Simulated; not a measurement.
## Tl2S at several levels of theory

One geometry, relaxed with PBE, and single points on it; plane waves with PAW potentials, scalar-relativistic unless the row names spin-orbit coupling. No spin polarisation. Meshes are on the primitive cell of 3 atoms. Gaps are the least over mesh and band path; pressure is positive in compression. Smearing is Gaussian, 0.01 eV.

```cif
data_structure
_symmetry_space_group_name_H-M 'P 1'
_symmetry_Int_Tables_number 1
_cell_length_a 4.2795
_cell_length_b 4.2795
_cell_length_c 6.3628
_cell_angle_alpha 90.000
_cell_angle_beta 90.000
_cell_angle_gamma 120.000
_cell_volume 100.92
loop_
_atom_site_label
_atom_site_type_symbol
_atom_site_fract_x
_atom_site_fract_y
_atom_site_fract_z
_atom_site_occupancy
Tl1 Tl 0.33333 0.66667 0.74209 1
Tl2 Tl 0.66667 0.33333 0.25791 1
S1 S 0.00000 0.00000 0.00000 1
```

```tsv
level	cutoff (eV)	k mesh	gap (eV)	pressure (GPa)	rough cost with bands (core-min)
PBE	420	9×9×6	0.12	0.0	0.6
```

**Question.** What do r2SCAN, PBE with spin-orbit coupling, LDA give on the same cell?

**Answer.**
```csv
level,cutoff (eV),k mesh,gap (eV),pressure (GPa),rough cost with bands (core-min)
r2SCAN,500,9×9×6,0.31,-1.0,1
PBE with spin-orbit coupling,420,9×9×6,0.02,-0.3,1.2
LDA,420,9×9×6,0,-3.4,0.6
```

Spin-orbit coupling is left out except in a row that names it, which matters for the bands of heavy elements. The smearing is narrow for a metal on this mesh.

Hardware for the timed runs behind this: one thread of Arm Neoverse V2. The hosts were shared, and the program was a development build.
